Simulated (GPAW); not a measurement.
**SnS in GPAW: the effect of functional**

SnS:

```
Sn S
1.0
     0.00000    3.26514    3.26514
     3.26514    0.00000    3.26514
     3.26514    3.26514    0.00000
Sn S
1 1
Direct
  0.00000 0.00000 0.00000
  0.25000 0.25000 0.25000
```

Measurements of this composition are mostly on another form, of space group No. 62.

Alike in all runs:

| Quantity | Value |
| --- | --- |
| Program | GPAW 26.7.0 |
| Task | dielectric tensor |
| Cutoff | 450 eV |
| Basis | pw |
| k mesh | 6 × 6 × 6 |
| Occupations | fermi-dirac, width 0.001 eV |
| Spin | no spin polarisation |

```csv
functional,potentials or basis,dielectric constant (mean)
LDA,the program's PAW data sets (release 1.2.1) made for this functional,?
AM05,PAW data sets generated in the run's folder for this functional,9.04
PBEsol,PAW data sets generated in the run's folder for this functional,9.79
PBE,GPAW PAW data sets (gpaw-data 1.2.1),9.09
GLLB-SC,the program's PAW data sets (release 1.2.1) made for this functional,7.05
```

Problem. What does the run with functional LDA give?

Solution. Dielectric constant 10.19 mean.

Caveats: the long-wavelength limit can be off by a per cent or two; a model potential gives levels but no total energy (some runs); response on these states lacks terms of the Hamiltonian (some runs).

Time and hardware: 5 timed runs behind this (inputs of 2 atoms) needed 3.3 to 3.4 min of wall time each (median 3.3 min), on one thread of Arm Neoverse V2. The hosts were shared, so the times are rough.
